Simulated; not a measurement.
BP: the gap under strain, fitted and tested

Plane-wave DFT, PBEsol, scalar-relativistic PAW potentials, cutoff 420 eV, no spin-orbit coupling; no spin polarisation. BP in space group F-43m. Uniaxial strain along a; b, c and atoms relaxed (conventional cell); Kohn–Sham gaps sought over the whole zone.

| strain (%) | space group | gap (eV) |
| --- | --- | --- |
| -4.5 | Imm2 | 0.530 |
| -3.0 | Imm2 | ? |
| -1.5 | Imm2 | 0.938 |
| +0.0 | F-43m | 1.113 |
| +1.5 | Imm2 | 0.943 |
| +3.0 | Imm2 | 0.741 |
| +4.5 | Imm2 | 0.508 |

**Question.** Fit the given gaps and predict the missing one.

**Answer.** Next to zero the slopes are +117 meV per % on the compressed side and -113 on the stretched side. The slope drops at zero, where the strain lowers the symmetry and can split a degenerate edge, with another member setting the gap on each side, so only the side of the missing row is fitted, by a line: E_g = 1.121 +0.1305 ε eV (ε in %; scatter 9 meV). At -3.0 % this gives 0.730 eV; the run gave 0.743 eV, 13 meV away. The fit holds.

Cost: about 2.9 core-minutes for the runs cited, on Intel Xeon 6975P-C (Granite Rapids) (shared hosts).